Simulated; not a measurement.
CaPd under pressure: fit and missing row

CaPd, Pm-3m, a = 3.504 Å. The structure is a Materials Project entry; whether it is the stable form wasn't checked. The program: r2SCAN, PAW, 500 eV, Γ-centred 12×12×12 mesh on 2 atoms, Gaussian smearing 0.10 eV; no spin polarisation. Cell and atoms are relaxed at each pressure, and no other structure is tried, so the rows at high pressure may lie past a change of phase.

```tsv
V (Å³/atom)	P (GPa)
15.558	39.98
?	20.00
19.005	10.00
20.066	5.00
20.874	1.99
21.504	0.03
22.281	-2.00
```

Q: Take V0 = 21.504 Å³/atom, count pressures from its P0 = 0.03 GPa, fit the third-order Birch–Murnaghan form to the other rows, and predict the missing volume.

A: With the Eulerian strain f = ½[(V0/V)^(2/3) − 1] and y = (P − P0)/[3f(1 + 2f)^(5/2)], the form is the line y = B0 + 1.5 B0 (B0′ − 4) f. Rows (f, y): 0.12041, 64.5; 0.04292, 63.0; 0.02361, 62.5; 0.01001, 62.1; -0.01169, 61.4. Means f = 0.03705, y = 62.700; Σ(Δf)² = 0.01027, ΣΔfΔy = 0.2341; the slope is their ratio. y = 61.86 + 22.79 f GPa, so B0 = 61.9 GPa and B0′ = 4 + 2 × (22.79)/(3 × 61.86) = 4.25. P = 20.00 GPa is met at f = 0.07414 (y = 63.55), so V = V0 (1 + 2f)^(−3/2) = 17.476 Å³/atom. The run gave 17.490 Å³/atom, so the fit is 0.014 Å³/atom too low, 0.21 % of the span of the series, against an rms of 0.004 Å³/atom on the fitted rows. A fourth-order term fitted to the same rows gives P = 19.95 GPa at this row's volume (the line 19.89, the run 20.00), which recovers part of the miss. Also, this row ran on the mesh 12×12×12, its neighbour on 14×14×14, which can shift it a little.

The mesh isn't the same in all rows (12×12×12, 14×14×14).

Time and hardware: 7 of the runs behind this (inputs of 2 atoms) needed 26 to 47 s of wall time each (median 37 s), on one thread (processor not recorded). Of these: r2SCAN cell relaxation, 30 s. The program was a development build.
